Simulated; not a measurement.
From the elastic tensor of Sr3SnO to moduli and sound speeds

Computed with DFT PBE, scalar-relativistic, plane waves, PAW. Plane waves to 420 eV; Γ-centred k mesh 8×8×8; Fermi-Dirac smearing of 0.15 eV. No spin polarisation.

Space group Pm-3m (No. 221), cubic, a = 5.174 Å. Sr has 2 O at 2.59 Å, 4 Sn at 3.66 Å and 8 Sr at 3.66 Å; Sn has 12 Sr at 3.66 Å; O is surrounded by 6 Sr at 2.59 Å.

It was relaxed at this level from a cell as deposited in COD. In a metal, frequencies and elastic constants depend on the k mesh and the smearing, soft modes and shear constants most. Spin–orbit coupling is left out, which matters for heavy elements. A semilocal functional can close a gap that the real compound has.

Relaxed-ion constants (GPa, on the Cartesian axes of the calculation):
```
84.6 23.6 23.6  0.0  0.0  0.0
23.6 84.6 23.6  0.0  0.0  0.0
23.6 23.6 84.6  0.0  0.0  0.0
 0.0  0.0  0.0 38.5  0.0  0.0
 0.0  0.0  0.0  0.0 38.5  0.0
 0.0  0.0  0.0  0.0  0.0 38.5
```

Density 4.767 g/cm³; 5 atoms in 138.49 Å³.

With S = C⁻¹: B_V = (C11+C22+C33+2(C12+C13+C23))/9, G_V = (C11+C22+C33−C12−C13−C23+3(C44+C55+C66))/15, 1/B_R = S11+S22+S33+2(S12+S13+S23), 15/G_R = 4(S11+S22+S33−S12−S13−S23)+3(S44+S55+S66); Hill is their mean. Then v_l = √((B+4G/3)/ρ), v_t = √(G/ρ), v_m = [(2/v_t³+1/v_l³)/3]^(−1/3) and Θ = (ħ/k_B)·v_m·(6π²n/V)^(1/3) for n atoms in the volume V; E = 9BG/(3B+G), ν = (3B−2G)/(2(3B+G)) and A^U = 5G_V/G_R + B_V/B_R − 6.

| Quantity | Value |
| --- | --- |
| Bulk modulus, Voigt / Reuss / Hill | 43.9 / 43.9 / 43.9 GPa |
| Shear modulus, Voigt / Reuss / Hill | 35.3 / 34.9 / 35.1 GPa |
| Young's modulus | 83 GPa |
| Poisson ratio | 0.185 |
| Pugh ratio B/G | 1.25 (under 1.75, the rule of thumb for brittle) |
| Universal anisotropy index | 0.07 |
| Longitudinal and transverse sound speeds | 4362 and 2713 m/s |
| Debye temperature from the mean sound speed | 294 K |

The PBE elastic-constant run behind this (5 atoms in its input) took 54 s of wall time on one thread of Intel Xeon 6975P-C (Granite Rapids), with a peak memory of 0.69 GiB. Command: `dft run input.yaml --threads 1 --pin off --max-ram 2560MiB --backend cpu --events-out ev --progress --plain --runs-dir out`. The host was shared, so the time is rough. The program was a development build.
